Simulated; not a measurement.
**InGaAs₂: random displacements**

Computed with an electronic-structure code, DFT r2SCAN, scalar-relativistic, plane waves, PAW. The runs took a 500 eV cutoff, a Γ-centred 8×8×6 mesh and Gaussian smearing (0.03 eV). No spin polarisation. Energies are free energies at this smearing, counted from the undisturbed cell; pressure is positive in compression.

The starting cell (as given, not relaxed at this level, and it needn't be the usual structure):

```
CELL_PARAMETERS angstrom
4.22500 0.00000 0.00000
0.00000 4.22500 0.00000
0.00000 0.00000 5.96215
ATOMIC_POSITIONS crystal
In 0.00000 0.00000 0.50000
Ga 0.50000 0.50000 0.00000
As 0.50000 0.00000 0.76848
As 0.00000 0.50000 0.23153
```

After a displacement of all atoms with no net shift and a strain of the cell, the run gives ΔE = 120.6 meV/atom; stress (xx, yy, zz, yz, xz, xy; compression positive) (0.13, -7.63, 0.11, 3.00, -4.01, 1.14) GPa; gap on the mesh 0.12 eV.

```tsv
atom	Fx (eV/Å)	Fy	Fz
In1	0.443	0.204	-0.616
Ga2	0.169	-0.197	-0.722
As3	-0.493	0.131	1.019
As4	-0.119	-0.138	0.318
```

Problem. Which displacements (Å, in the unstrained cell) and strain were applied?

Solution.
```
atom ux uy uz
 In1   0.04  -0.02   0.01
 Ga2   0.00   0.05   0.05
 As3   0.00   0.00  -0.06
 As4  -0.05  -0.03   0.00
```
Strain (Voigt, engineering shear): (0.0060, 0.0763, -0.0501, -0.0751, 0.0773, -0.0475).

Cost: 1 run of about 2.7 core-minutes, on Arm Neoverse V1 (shared hosts).